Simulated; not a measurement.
# AgPd (R-3m): reference runs

How does AgPd come out in PBE? The cell is run as given.

Everything below comes from runs of the program. Logs are shortened: lines on timing, memory, paths and dates and some standing lists are left out, and cuts for length are marked.

**1. The structure**

The structure is trigonal, space group R-3m (No. 166). Conventional cell: a = 2.824 Å, b = 2.824 Å, c = 13.903 Å, α = 90.00°, β = 90.00°, γ = 120.00°. Ag (site symmetry -3m) is surrounded by 6 Ag at 2.82 Å and 6 Pd at 2.83 Å. Around Pd (site symmetry -3m) lie 6 Pd at 2.82 Å and 6 Ag at 2.83 Å.

The cell comes from a database or a generator and needn't be the stable form of this composition.

**2. Single point, PBE**

input.yaml

```yaml
crystal:
  lattice:
    - [1.4119428162, 0.815185565, 4.6343553347]
    - [-1.4119428162, 0.815185565, 4.6343553347]
    - [0.0, -1.63037113, 4.6343553347]
  atoms:
    - { symbol: Ag, position: [0.0, 0.0, 0.0] }
    - { symbol: Pd, position: [0.5, 0.5, 0.5] }
kpoints:
  mp_grid: { grid: [11, 11, 11] }
scf:
  occupations: { method: fermi_dirac, width: 0.05 }
hamiltonian:
  xc: pbe
  pseudopotentials: { kind: all_electron, lapw: { basis_error: 0.001 } }
output:
  forces: true
  stress: true
  eigenvalues: true
  populations: true
```

Potentials or basis: all-electron LAPW, scalar-relativistic.

Launch:

```sh
dft run input.yaml --threads 1 --pin off --max-ram 3072MiB --backend cpu --events-out ev --progress --plain --runs-dir out
```

The program printed:

```text
Warning: RAYON_NUM_THREADS=1 ignored (pool sized by the plan → 1); use --threads N
Ag: projections on atomic orbitals take those of the free atom 1s2 2s2 2p6 3s2 3p6 3d10 4s2 4p6 4d10 5s1, of charge +0.00 (hamiltonian.pseudopotentials.projection_atoms)
Pd: projections on atomic orbitals take those of the free atom 1s2 2s2 2p6 3s2 3p6 3d10 4s2 4p6 4d10, of charge +0.00 (hamiltonian.pseudopotentials.projection_atoms)
LAPW: plane waves up to 8.153 Å⁻¹, error target 1.0e-3 eV per atom; small_component_spin mean_spin; Pd in spheres of 1.412 Å, 28 of its electrons in bands, Dirac shells []; Ag in spheres of 1.412 Å, 19 of its electrons in bands, Dirac shells [] (how accurate: hamiltonian.pseudopotentials.lapw.basis_error, Limitations)
Engine: dft, aarch64-unknown-linux-gnu
Pseudopotentials: kind: all_electron
Pseudopotential: Ag, LAPW, valence charge 19, lapw/all_electron/scalar/gaussian/Ag, Koelling and Harmon's equation, gaussian nucleus
Pseudopotential: Pd, LAPW, valence charge 28, lapw/all_electron/scalar/gaussian/Pd, Koelling and Harmon's equation, gaussian nucleus
Functional definition: PBE
  parameter kappa = 0.804
  parameter beta = 0.06672455060314922
  exchange = pbe_x(kappa = kappa, mu = beta*pi^2/3)
  correlation = pbe_c(beta = beta)
Crystal: 2 atoms, lattice volume = 32.005 Å³
Basis set: ecut = 253.28338919055417 eV, 301 PW (Γ), FFT grids on a1−a3, a2−a3, a3, exchange–correlation at level 2
Bands: 29, of which v1, the nominal top of the filled ones, is band 24 counted from 1 (23 counted from 0)
Symmetry: 12 space group operations
Space group: R-3m (ITA 166), of the structure as read, at distance tolerance 3.2e-5 Å
k-points: 146 of 1331
Non-local potential: Ag, projectors of the file, none
Non-local potential: Pd, projectors of the file, none
Initial density: superposition of atomic densities (chi_scale 0.1, normalization cell, long waves kept (reshape's long-wave potential 0.00 eV rms))
Initial wavefunctions: plane waves of lowest kinetic energy (no species holds an atomic orbital)
Functional: x = pbe(κ = 0.804, μ = 0.2195149727645171), c = pbe(β = 0.06672455060314922)
iter 1 solved again at ethr=3.25e-3 eV; its pass at ethr=1.00e-1 eV (dr2=1.53e0 eV) is discarded
SCF iter   1: F=—  HF=-281964.609999 eV  |F-HF|=—  |Δ(HF+E_count)|=         —  Δρ=5.07e-2  dr2=1.53e0  ethr=3.25e-3  ⟨swp⟩=2.0  Hψ=27749  notcnv=0
preconditioner: auto → Kerker (q_TF=auto, 2.909 Å⁻¹)  [metal: Δε(μ)=0.019 eV  Ē_g=11.734 eV  σ=0.050 eV  W_gap=0.09  n_scr=16 (ndim 8)  ℏωp=30.1 eV  f_vac=0.000  D(μ)=1.80/eV (n_scr^D=22)]
SCF iter   2: F=—  HF=-281964.320962 eV  |F-HF|=—  |Δ(HF+E_count)|=   2.89e-1  Δρ=3.12e-2  dr2=9.64e-1  ethr=3.25e-3  ⟨swp⟩=3.0  Hψ=12459  notcnv=0
iter 3 solved again at ethr=9.14e-5 eV; its pass at ethr=2.05e-3 eV (dr2=4.30e-2 eV) is discarded
SCF iter   3: F=—  HF=-281963.118755 eV  |F-HF|=—  |Δ(HF+E_count)|=    1.20e0  Δρ=1.03e-2  dr2=4.30e-2  ethr=9.14e-5  ⟨swp⟩=2.0  Hψ=21117  notcnv=0
SCF iter   4: F=—  HF=-281963.102643 eV  |F-HF|=—  |Δ(HF+E_count)|=         —  Δρ=6.38e-3  dr2=1.20e-2  ethr=9.14e-5  ⟨swp⟩=2.0  Hψ=12188  notcnv=0
the basis was enlarged: its passes take 139.9 KiB over the memory plan, 1 of 1 planned eigensolver slots
SCF iter   5: F=—  HF=-281963.100414 eV  |F-HF|=—  |Δ(HF+E_count)|=   2.23e-3  Δρ=3.15e-3  dr2=3.65e-3  ethr=2.55e-5  ⟨swp⟩=2.0  Hψ=12089  notcnv=0
SCF iter   6: F=—  HF=-281963.101430 eV  |F-HF|=—  |Δ(HF+E_count)|=   1.02e-3  Δρ=1.13e-3  dr2=8.17e-4  ethr=7.76e-6  ⟨swp⟩=2.0  Hψ=12118  notcnv=0
SCF iter   7: F=—  HF=-281963.101272 eV  |F-HF|=—  |Δ(HF+E_count)|=   1.58e-4  Δρ=2.84e-4  dr2=3.06e-5  ethr=1.74e-6  ⟨swp⟩=2.0  Hψ=12120  notcnv=0
SCF iter   8: F=—  HF=-281963.101269 eV  |F-HF|=—  |Δ(HF+E_count)|=   2.82e-6  Δρ=9.59e-5  dr2=3.21e-6  ethr=6.51e-8  ⟨swp⟩=2.0  Hψ=12114  notcnv=0
SCF iter   9: F=—  HF=-281963.101269 eV  |F-HF|=—  |Δ(HF+E_count)|=   3.31e-7  Δρ=3.67e-5  dr2=1.86e-6  ethr=6.83e-9  ⟨swp⟩=2.0  Hψ=12117  notcnv=0
SCF iter  10: F=—  HF=-281963.101269 eV  |F-HF|=—  |Δ(HF+E_count)|=   4.49e-7  Δρ=1.26e-5  dr2=1.68e-7  ethr=3.96e-9  ⟨swp⟩=2.0  Hψ=12114  notcnv=0
SCF iter  11: F=-281963.101269 eV  HF=-281963.101269 eV  |F-HF|=1.19e-8  |Δ(HF+E_count)|=   4.33e-8  Δρ=4.25e-6  dr2=4.65e-9  ethr=3.57e-10  ⟨swp⟩=2.0  Hψ=12114  notcnv=0
SCF 1 converged in 11 iterations: F = -281963.101269 eV  dr2 = 4.65e-9
SCF converged after 11 iterations
Free energy (F): -281963.101269 eV
Harris-Foulkes:  -281963.101269 eV  (|F-HF|=1.19e-8)
Internal energy: -281963.094127 eV  (E = F + TS)
E sigma→0 (E₀):  -281963.097698 eV
Entropy (-TS):   -0.007141 eV (-3.571 meV/atom)
Fermi energy:    19.520004 eV
--- Per-component energies (eV) ---
  E_band       = -3362.199638
  E_kinetic    = 294545.813599
  E_xc         = -7989.885999
  E_electrostatic = -568519.021727  (all electrons and nuclei)
  E_smearing   = -0.007141  (= −TS)
  E_closure    = 0.000000  (closes the sum)
  E_atoms      = -281956.546631  (free atoms, spherical and without spin; not in F)
  Σ components = -281963.101269   (vs F -281963.101269, Δ=0.00e0)
  Basis errors (estimates in eV, not in F): energy 1.9e-4 per atom: plane waves 1.7e-4 (1.2e-4 summed), levels above the bands 2.2e-94, relativity 5.7e-8, radial functions 2.5e-5, core shells 9.2e-7; eigenvalues (radial functions only) 1.5e-6; not estimated: angular momenta, meshes, grids; target (lapw.basis_error) 1.0e-3; muffin-tin radii Pd 1.412 Å, Ag 1.412 Å
--- Forces (eV/Å), atoms counted from 1 ---
  atom   1  Ag    -0.00000000    -0.00000000     0.00000000
  atom   2  Pd     0.00000000     0.00000000    -0.00000000
  max |Σ_I F_I| component: 6.57e-32 eV/Å
--- Stress (GPa, compression-positive) ---
        3.413776      -0.000000       0.000000
       -0.000000       3.413776       0.000000
        0.000000      -0.000000       3.271241
  P = ⅓ Tr σ = 3.3663 GPa (33.663 kbar)
--- Band table (eV; the first three rows and the last of 146) ---
  k-point 0: bands = ["-304.3924", "-304.3924", "-304.3461", "-304.3461", "-304.3459", "-71.9568", "-64.1357", "-35.4192", "-35.3582", "-35.3582", "-29.8173", "-29.7737", "-29.7737", "12.3863", "13.9008", "15.2649", "15.2649", "16.1325", "16.1325", "16.3815", "17.6724", "17.6724", "19.0347", "19.0347", "20.1026", "25.1975", "35.6559", "36.3320", "39.1742"]
  k-point 1: bands = ["-304.3924", "-304.3924", "-304.3461", "-304.3461", "-304.3459", "-71.9555", "-64.1337", "-35.4175", "-35.3712", "-35.3614", "-29.8151", "-29.7928", "-29.7784", "12.6404", "14.0493", "15.1864", "15.3934", "15.9698", "16.1465", "16.4789", "17.5480", "17.7899", "18.3575", "18.9804", "21.0590", "25.2788", "35.5569", "36.5165", "37.8517"]
  k-point 2: bands = ["-304.3924", "-304.3924", "-304.3461", "-304.3461", "-304.3459", "-71.9521", "-64.1283", "-35.4128", "-35.4060", "-35.3702", "-29.8440", "-29.8093", "-29.7911", "13.3341", "14.3970", "15.0672", "15.5693", "15.7503", "16.1696", "16.6373", "17.3369", "17.6857", "18.1432", "18.8333", "22.4551", "25.6722", "33.5461", "36.2477", "37.1885"]
  k-point 145: bands = ["-304.3924", "-304.3924", "-304.3461", "-304.3461", "-304.3459", "-71.9555", "-64.1338", "-35.4155", "-35.3712", "-35.3614", "-29.8185", "-29.7928", "-29.7785", "13.6444", "14.6180", "15.2450", "15.4775", "15.5161", "16.1024", "16.4238", "17.3052", "17.3975", "17.5344", "18.7196", "18.8384", "32.3029", "33.0059", "36.3484", "37.1690"]
--- Löwdin populations: 2 sites ---
  site symbol       q [e]
     0     Ag     46.9919
     1     Pd     45.4747
  spilling = 0.005736 (of n_electrons = 93.000000)
```

It took 85 s on 1 thread of Arm Neoverse N1, shared host; peak memory 0.62 GiB.

Results:

* Free energy: -281963.1013 eV
* Pressure: 3.4 GPa
* Band gap on the k mesh: none (metal or under the smearing width)
